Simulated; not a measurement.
InTe: pressure and energy less free atoms against volume scale

Results calculated with an electronic-structure code, not measured. Periodic Kohn-Sham DFT of a crystal at fixed atoms, scaled to volume_scale times the given cell; pressure positive in compression, energy less spherical unpolarised free atoms, largest_vzz the field gradient of largest size among the nuclei.

The cell before it is scaled or strained (space group Pm-3m, No. 221):
```
cell vectors (Å)
   3.6100     0.0000     0.0000
   0.0000     3.6100     0.0000
   0.0000     0.0000     3.6100
atoms (fractions of the cell vectors)
In  0.00000  0.00000  0.00000
Te  0.50000  0.50000  0.50000
```

Settings of every row: method all-electron LAPW; functional PBE; relativity scalar; k mesh 10x10x10; filling fermi-dirac; smearing width 0.05 eV; basis error target 1 meV/atom; nucleus gaussian.

Atom start moment: 0 on all atoms.

Limits: all rows lie far from zero pressure; no spin-orbit coupling on heavy atoms.

```
row  volume scale  V (Å³/atom)  pressure (GPa)  energy less free atoms (eV/atom)
  1          0.95       22.347          19.496                           -2.5965
  2         0.975       22.935               ?                                 ?
  3             1       23.523          14.012                           -2.7186
  4         1.025       24.111          11.687                           -2.7657
  5          1.05       24.699           9.625                           -2.8047
```

Question: what pressure and energy less free atoms should row 2 give?

Worked fit of pressure. Take u = (V_r/V)^(2/3) − 1 with V_r = 23.817 Å³ an atom, which is twice the finite (Eulerian) strain; such expansions in the strain, on which the Birch-Murnaghan equation of state is built, carry the rest volume and the bulk modulus. The shown rows have u = 0.04339, 0.00832, -0.00815, -0.02395. Least squares give pressure = 12.8174 + 140.678 × u + 305.43 × u² GPa; a straight line predicts inner rows, each left out in turn, worse (root mean square 0.21 against 0.0085 GPa). The rows lie off it by 0.000, 0.003, -0.004, 0.002. The withheld row has u = 0.02548, so the fit gives 12.8174 + 140.678 × (0.02548) + 305.43 × (0.02548)² = 16.600 GPa.

The calculation gave 16.59 GPa. The fit lies 0.010 GPa (0.1 % of the column's range) above it; its largest miss of a shown row is 0.004 GPa.

Worked fit of energy less free atoms. Take u = (V_r/V)^(2/3) − 1 with V_r = 23.817 Å³ an atom, which is twice the finite (Eulerian) strain; such expansions in the strain, on which the Birch-Murnaghan equation of state is built, carry the rest volume and the bulk modulus. The shown rows have u = 0.04339, 0.00832, -0.00815, -0.02395. Least squares give energy less free atoms = −2.74321 + 2.8569 × u + 12.084 × u² eV/atom; a straight line predicts inner rows, each left out in turn, worse (root mean square 0.0083 against 1.5e-05 eV/atom). All shown rows lie on it to the printed digit. The withheld row has u = 0.02548, so the fit gives −2.74321 + 2.8569 × (0.02548) + 12.084 × (0.02548)² = -2.6626 eV/atom.

The calculation gave -2.6626 eV/atom. The fit meets it to the printed digit.

Run times: 5 timed runs behind this (inputs of 2 atoms) took 15 to 24 s of wall time each (median 15 s), on one thread of Arm Neoverse V1. Launch command: `dft run input.yaml --threads 1 --pin off --max-ram 2048MiB --backend cpu --events-out ev --progress --plain --runs-dir out`. The hosts were shared with other jobs. The program was a development build.
